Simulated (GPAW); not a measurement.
Here is a GPAW 26.7.0 calculation.

run.py

```python
from ase.calculators.mixing import SumCalculator
from ase.eos import EquationOfState
from ase.io import Trajectory, read
from ase.units import GPa
from dftd3.ase import DFTD3
from gpaw import GPAW, PW

atoms = read('POSCAR')
atoms.set_initial_magnetic_moments([0.0, 4.0])

traj = Trajectory('eos.traj', 'w')
volumes, energies = [], []
for x in [0.94, 0.96, 0.98, 1.0, 1.02, 1.04, 1.06]:
    a = atoms.copy()
    a.set_cell(atoms.cell * x**(1 / 3), scale_atoms=True)
    calc = GPAW(mode=PW(600),
                xc='MGGA_X_REVTPSS+MGGA_C_REVTPSS',
                kpts={'size': (7, 7, 7), 'gamma': True},
                occupations={'name': 'fermi-dirac', 'width': 0.05},
                nbands=21,
                convergence={'density': 1e-05, 'energy': 1e-05},
                eigensolver='davidson',
                maxiter=150,
                txt=f'eos-{x:.2f}.txt')
    a.calc = SumCalculator([calc, DFTD3(method='revtpss', damping='d3bj')])
    energies.append(a.get_potential_energy())
    volumes.append(a.get_volume())
    p = -a.get_stress()[:3].mean() / GPa
    calc.write(f'eos-{x:.2f}.gpw')
    traj.write(a)
    print(f'{x:.2f} {volumes[-1]:10.4f} A^3 {energies[-1]:14.6f} eV {p:9.3f} GPa', flush=True)

v0, e0, B = EquationOfState(volumes, energies, eos='birchmurnaghan').fit()
print(f'V0 = {v0:.4f} A^3, E0 = {e0:.6f} eV, B0 = {B / GPa:.2f} GPa')
```

File POSCAR:

```
MnSe
1.0
    0.0000000000      2.7342916492      2.7342916492
    2.7342916492      0.0000000000      2.7342916492
    2.7342916492      2.7342916492      0.0000000000
Se Mn
1 1
Direct
    0.5000000000      0.5000000000      0.5000000000
    0.0000000000      0.0000000000      0.0000000000
```

Potentials or basis: GPAW PAW data sets (gpaw-data 1.2.1), pw.

Launch:

```sh
$ OMP_NUM_THREADS=1 python run.py
```

(1) Estimate the bulk modulus.

(2) Predict the equilibrium volume.

Results:

(1) 104 GPa (rough).

(2) 18.21 Å³/atom (rough: see the caveat).

Caveat: the fit is doubtful: noisy points or a state that changes with volume; the minimum lies near or beyond the end of the volumes run; the PAW data sets were made with another functional, which shifts forces and pressure a little.

Cost: the revTPSS+D3(BJ) equation of state behind this (2 atoms in its input) took 17 min (wall time) on one thread of Arm Neoverse V1. The host was shared, so the time is rough.
